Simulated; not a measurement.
ZnSnAs2:

```
Sn As Zn
1.0
    -2.92550    2.92550    5.85100
     2.92550   -2.92550    5.85100
     2.92550    2.92550   -5.85100
Sn As Zn
2 4 2
Cartesian
  2.9255 0.0000 2.9255
  0.0000 0.0000 5.8510
  4.3883 1.3867 -1.4628
  1.5388 1.4627 7.3137
  -1.4627 1.5388 4.3882
  1.3867 1.4627 1.4627
  0.0000 2.9255 2.9255
  0.0000 0.0000 0.0000
```

```yaml
Program: an electronic-structure code
Task: relaxation of cell and atoms
Functional: PBEsol
Potentials_or_basis: built-in PAW
Cutoff: "420 eV (not typed: the program's choice for these potentials)"
k_mesh: 7 × 7 × 7
Occupations: fermi-dirac, width 0.05 eV
Spin: no spin polarisation
```

At the start: volume 25.04 Å³/atom.

How do energy, volume and symmetry change on relaxing?

It ends after 5 steps and the volume is 25.01 Å³/atom (-0.1 %); space group I-42d (No. 122, to 0.05 Å).

The path:
```csv
step,energy change (eV),largest force (eV/Å),volume (Å³)
1,0.0000,0.6782,200.30
2,-0.0810,0.1417,203.72
3,-0.0997,0.0076,200.44
4,-0.0999,0.0001,200.10
5,-0.0999,0.0001,200.10
```

Final structure:
```yaml
crystal:
  lattice:
    - [-2.91971, 2.91971, 5.86829]
    - [2.91971, -2.91971, 5.86829]
    - [2.91971, 2.91971, -5.86829]
  atoms:
    - { symbol: Sn, position: [0.25000, 0.75000, 0.50000] }
    - { symbol: Sn, position: [0.50000, 0.50000, 0.00000] }
    - { symbol: As, position: [0.09921, 0.62500, 0.97421] }
    - { symbol: As, position: [0.87500, 0.90079, 0.52579] }
    - { symbol: As, position: [0.65079, 0.12500, 0.02579] }
    - { symbol: As, position: [0.37500, 0.34921, 0.47421] }
    - { symbol: Zn, position: [0.75000, 0.25000, 0.50000] }
    - { symbol: Zn, position: [0.00000, 0.00000, 0.00000] }
```

Caveat: the plane-wave basis is chosen anew once the cell has moved, so the energies of steps on either side of that aren't comparable; the PAW data sets come from PBE, with cores solved anew for the run's functional, which leaves a small shift of forces and pressure.

The PBEsol cell relaxation behind this (8 atoms in its input) needed 65 s on 4 threads of Intel Xeon Platinum 8259CL (Skylake/Cascade Lake), with a peak memory of 0.96 GiB. Launch command: `dft run input.yaml --threads 4 --pin off --max-ram 11264MiB --backend cpu --events-out ev --progress --plain --runs-dir out`. The host was shared with other jobs. The program was a development build.
